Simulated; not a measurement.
Clean, relaxed (110) surface of Al2Cu, space group I4/mcm (No. 140) (top face towards +c; atoms held fixed, by place in the list: 1, 2, 3, 4):

```xyz
10
Lattice="4.8104 0.0000 0.0000 -2.4052 4.2175 0.0000 0.0000 0.0000 22.7661" Properties=species:S:1:pos:R:3 pbc="T T T"
Al    2.4052    2.1087    8.5000
Cu    3.6078    0.0000    9.2743
Cu    1.2026    0.0000    9.2743
Al    0.0000    2.1087   10.0486
Al    2.4052    3.4458   11.3810
Al    2.4052    0.7717   11.3810
Al    0.0000    2.1087   12.7742
Cu    1.2026    0.0000   13.5125
Cu    3.6078    0.0000   13.5125
Al    2.4052    2.1087   14.0757
```

Computed with an electronic-structure code, DFT PBE+D3(BJ), scalar-relativistic, plane waves, PAW. Cutoff 420 eV; k points 7×7×1 on the computed 10-atom cell (Γ-centred); Gaussian smearing, width 0.10 eV; no spin polarisation. The cell repeats along c with a dipole correction in the vacuum.

BCl$_{2}$ is adsorbed on the top face, one adsorbate per 20.3 Å², and relaxed from 3 starting sites (fractions of a and b). The adsorption energy is E(slab + adsorbate) − E(slab) − E(free adsorbate, spin-polarised where open-shell). Heights count from the highest slab atom after relaxation. Δφ is the top face's. Δp counts per cell along +c. Bonded neighbours lie within 1.25 times the sum of covalent radii (1.35 for H) and, on that scale, within 12 % of the closest. With the adsorbate the cell is lengthened along c to keep the vacuum.

| start | ends at | E_ads (eV) | height (Å) | shortest contact | Δφ (eV) | Δp (e·Å) | whole? |
| --- | --- | --- | --- | --- | --- | --- | --- |
| top (Al) at (0.75, 0.50) | (0.75, 0.50), 1 bonded neighbour (Al) | -1.31 | 2.14 | B–Al 2.14 Å | +0.85 | -0.109 | yes |
| hollow (Cu-Cu-Al) at (0.92, 0.83) | (0.59, 0.84), 1 bonded neighbour (Cu) | -2.01 | 1.32 | B–Cu 2.05 Å | +0.44 | -0.059 | yes |
| bridge (Cu-Cu) at (0.00, 0.00) | (0.92, 0.15), 1 bonded neighbour (Cu) | -2.01 | 1.32 | B–Cu 2.05 Å | +0.44 | -0.060 | yes |

Among the sites tried, the lowest end comes from the hollow (Cu-Cu-Al) at (0.92, 0.83) start; the bridge (Cu-Cu) at (0.00, 0.00) start ended within 0.02 eV of it, though not always at the same place; other sites may lie lower.

Each end is the local minimum or symmetric point that its start leads to. The slab is only 5.8 Å thick, so the energies aren't converged with thickness.

For at least one of the starts the bottom face's work function also shifts by over 0.1 eV: the slab is too thin to screen the adsorbate, so the work functions aren't converged with thickness.

Spin polarisation was left out, and a magnetic state may lie lower.

Wall time of the runs, where recorded: PBE+D3(BJ) cell relaxation (6 atoms), 3.4 min on one thread; PBE+D3(BJ) relaxation (5 runs, 3 to 13 atoms), 90 s to 7.6 min each on 1 to 4 threads. They ran on Intel Xeon Platinum 8259CL (Skylake/Cascade Lake) or Intel Xeon at 2.5 GHz (Skylake/Cascade Lake), where recorded. Launch command of the longest: `dft run input.yaml --threads 4 --pin off --max-ram 10240MiB --backend cpu --events-out ev --progress --plain --runs-dir out`. The times give a sense of scale, and aren't a controlled comparison. Some hosts were shared with other jobs. The program was a development build.
